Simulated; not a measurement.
Crystal: TlBiSe2.

```
CELL_PARAMETERS angstrom
2.14116 1.23620 7.58498
-2.14116 1.23620 7.58498
0.00000 -2.47240 7.58498
ATOMIC_POSITIONS crystal
Bi 0.00000 0.00000 0.00000
Tl 0.50000 0.50000 0.50000
Se 0.26120 0.26120 0.26120
Se 0.73880 0.73880 0.73880
```

The cell comes from a database or a generator and needn't be the stable form of this composition.

| Property | Result |
| --- | --- |
| Program | unnamed code |
| Task | relaxation of cell and atoms |
| Functional | PBE |
| Dispersion | D4 |
| Potentials or basis | built-in PAW |
| Cutoff | 420 eV (not typed: the program's choice for these potentials) |
| k mesh | 7 × 7 × 7 |
| Occupations | fermi-dirac, width 0.05 eV |
| Spin | no spin polarisation |

At the start: volume 30.12 Å³/atom.

Task: Where does the relaxation end?

Result: It ends after 5 steps; space group R-3m (No. 166, to 0.05 Å).

The path:
```csv
step,energy change (eV),largest force (eV/Å),volume (Å³)
1,0.0000,0.3428,120.46
2,-0.0077,0.0307,121.09
3,-0.0091,0.0184,120.60
4,-0.0092,0.0029,120.52
5,-0.0093,0.0029,120.52
```

Final structure:
```yaml
crystal:
  lattice:
    - [2.13107, 1.23037, 7.66077]
    - [-2.13107, 1.23037, 7.66077]
    - [0.00000, -2.46075, 7.66077]
  atoms:
    - { symbol: Bi, position: [0.00000, 0.00000, 0.00000] }
    - { symbol: Tl, position: [0.50000, 0.50000, 0.50000] }
    - { symbol: Se, position: [0.26206, 0.26206, 0.26206] }
    - { symbol: Se, position: [0.73794, 0.73794, 0.73794] }
```

Caveat: the plane-wave basis is chosen anew once the cell has moved, so the energies of steps on either side of that aren't comparable.

Cost: the PBE+D4 cell relaxation behind this (4 atoms in its input) took 50 s on 2 threads of Intel Xeon at 2.7 GHz, with a peak memory of 0.55 GiB. Launch command: `dft run input.yaml --threads 2 --pin off --max-ram 5632MiB --backend cpu --events-out ev --progress --plain --runs-dir out`. The host was shared with other jobs. The program was a development build.
